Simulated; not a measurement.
The system is WO3.

```
W O
1.0
     5.30310    0.00000    0.00000
     0.00000    5.30310    0.00000
     0.00000    0.00000    3.93480
W O
2 6
Direct
  0.00000 0.50000 0.06640
  0.50000 0.00000 0.93360
  0.00000 0.50000 0.50600
  0.50000 0.00000 0.49400
  0.25000 0.25000 0.00000
  0.75000 0.25000 0.00000
  0.75000 0.75000 0.00000
  0.25000 0.75000 0.00000
```

```yaml
Program: an electronic-structure code
Task: relaxation of cell and atoms
Functional: BLYP
Dispersion: D4
Potentials_or_basis: built-in PAW
Cutoff: "420 eV (not typed: the program's choice for these potentials)"
k_mesh: 5 × 5 × 7
Occupations: fermi-dirac, width 0.05 eV
Spin: no spin polarisation
```

At the start: volume 13.83 Å³/atom.

Problem. How do energy, volume and symmetry change on relaxing?

Solution. It ends after 9 steps and the volume is 14.24 Å³/atom (+2.9 %); space group P4/nmm (No. 129, to 0.05 Å).

The path:
| step | energy change (eV) | largest force (eV/Å) | volume (Å³) |
| --- | --- | --- | --- |
| 1 | 0.0000 | 1.3506 | 110.66 |
| 2 | -0.0758 | 0.1356 | 114.12 |
| 3 | -0.0779 | 0.0802 | 113.86 |
| 4 | -0.0784 | 0.0570 | 113.80 |
| 5 | -0.0793 | 0.0130 | 113.66 |
| 6 | -0.0791 | 0.0016 | 113.69 |
| 7 | -0.0962 | 0.0020 | 113.69 |
| 8 | -0.0954 | 0.0007 | 113.88 |
| 9 | -0.0964 | 0.0007 | 113.88 |

Final structure:
```
W O
1.0
     5.34805    0.00000    0.00000
     0.00000    5.34805    0.00000
     0.00000    0.00000    3.98163
W O
2 6
Cartesian
  0.0000 2.6740 0.2697
  2.6740 0.0000 3.7119
  0.0000 2.6740 2.0312
  2.6740 0.0000 1.9505
  1.3370 1.3370 0.0000
  4.0110 1.3370 0.0000
  4.0110 4.0110 0.0000
  1.3370 4.0110 0.0000
```

Caveat: the plane-wave basis is chosen anew once the cell has moved, so the energies of steps on either side of that aren't comparable; the pressure holds a Pulay correction of +0.7 GPa for the finite cutoff; the PAW data sets come from PBE, with cores solved anew for the run's functional, which leaves a small shift of forces and pressure.

Timing: a run of the BLYP+D4 cell relaxation behind this (8 atoms in its input) took 17 s of wall time on 4 threads of Arm Neoverse V1, with a peak memory of 0.47 GiB. The command was `dft run input.yaml --threads 4 --pin off --max-ram 11264MiB --backend cpu --events-out ev --progress --plain --runs-dir out`. The host was shared, and the program was a development build.
